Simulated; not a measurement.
**Straining V2H**

Method: DFT PBEsol, scalar-relativistic, plane waves, PAW. (420 eV cutoff, 8×12×8 k-mesh, Gaussian smearing of 0.10 eV, no spin polarisation)

The relaxed crystal:

```
V H
1.0
     4.37908    0.00000    0.00000
     0.00000    2.91941    0.00000
    -0.55851    0.00000    4.36838
V H
4 2
Direct
  0.77084 0.00000 0.73196
  0.22916 0.00000 0.26804
  0.27084 0.50000 0.73196
  0.72916 0.50000 0.26804
  0.50000 0.00000 0.00000
  0.00000 0.50000 0.00000
```

Deformation: uniaxial strain along c, with the lengths of a and b and the atoms relaxed and the angles held, all within the symmetry that the strain leaves. Energies are extrapolated to zero smearing. On this cell's mesh the reference holds a stress of up to 0.17 GPa.

```
strain (%)  ΔE (meV/atom) a (Å) b (Å) c (Å)
      -6.0           23.6  4.516  2.953  4.140
      -4.0            9.6  4.469  2.942  4.228
      -2.0            2.1  4.423  2.931  4.316
      +0.0            0.0  4.379  2.919  4.404
      +2.0            2.2  4.342  2.903  4.492
      +4.0            8.3  4.305  2.889  4.580
      +6.0           18.1  4.267  2.879  4.668
```

Problem. What stiffness (1/V) d²E/dε² at zero strain does a cubic fit over all points give?

Solution. A cubic fit gives (1/V) d²E/dε² = 200 GPa at zero strain (Young's modulus along this axis, angles held).

Problem. How does the free axis a answer a small strain?

Solution. Between the innermost points its strain is -0.46 times the applied one.

Wall time of the runs with 6 atoms in the input, where recorded: PBEsol single point, 15 s; PBEsol cell relaxation (6 runs), 30 to 50 s each. They ran on one thread (processor not recorded). The times give a sense of scale, and aren't a controlled comparison. The program was a development build.
